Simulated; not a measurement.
SnSe: work and stress of cleavage

Method: DFT PBEsol, scalar-relativistic, plane waves, PAW. Cutoff 420 eV, Γ-centred 13×7×4 k-points, Gaussian smearing of 0.15 eV. No spin polarisation. Energies are free energies at this smearing, counted from the undisturbed cell; pressure is positive in compression.

Zero of the scan (relaxed at this level; this form isn't the usual structure):

```yaml
crystal:
  lattice:
    - [0.00000, 0.00000, -3.00069]
    - [-5.77462, 0.00000, 0.00000]
    - [0.00000, 11.90666, 0.00000]
  atoms:
    - { symbol: Sn, position: [0.00011, 0.50000, 0.86833] }
    - { symbol: Sn, position: [0.00011, 0.50000, 0.13167] }
    - { symbol: Sn, position: [0.99989, 0.00000, 0.36833] }
    - { symbol: Sn, position: [0.99989, 0.00000, 0.63167] }
    - { symbol: Se, position: [0.00004, 0.50000, 0.64165] }
    - { symbol: Se, position: [0.00004, 0.50000, 0.35835] }
    - { symbol: Se, position: [0.99996, 0.00000, 0.14165] }
    - { symbol: Se, position: [0.99996, 0.00000, 0.85835] }
```

The cut lies on the cell's a–b face, a (0 1 0) plane (indices in the standard cell, whose axes needn't be the Cartesian ones shown) of area 17.33 Å², between layers 3.14 Å apart. Vector c is lengthened by d along the normal with the atoms' Cartesian places fixed: one unrelaxed cut a cell. The traction is positive where the two halves pull on each other.

```csv
d (Å),energy (J/m²),traction (GPa)
-0.30,0.144,-11.23
0.00,0.000,-0.40
0.25,0.033,2.51
0.50,0.108,3.26
1.00,0.252,2.26
2.00,0.371,0.46
3.00,0.392,0.07
6.00,0.396,0.00
```

Question: What are the work of separation and the cleavage stress, and do they fit the universal binding curve?

Answer: The energy levels off near W ≈ 0.396 J/m² (the traction is down to 0.00 GPa), the energy of the two unrelaxed faces, 0.198 J/m² each on average. The largest sampled traction is 3.26 GPa at d = 0.50 Å, and a parabola through it and its two neighbours peaks at σ_max ≈ 3.32 GPa, d ≈ 0.60 Å. The curve E = W[1 − (1 + d/ℓ)exp(−d/ℓ)] peaks in traction at d = ℓ with σ_max = W/(eℓ); with 1 J/m² per Å = 10 GPa this W and σ_max give ℓ = 0.44 Å. A parabola through that curve at the same three d peaks at 0.52 Å, against 0.60 Å here, a fair fit. Real crystals break at far lower stress, because cracks concentrate it, and on the plane of lowest W, which needn't be this one.

The cut is rigid; relaxing the faces lowers these energies and usually the stresses.

In a metal these slopes depend on the k mesh and the smearing.

Cost: 8 runs of about 14 core-minutes in all, on Arm Neoverse V2 (shared hosts).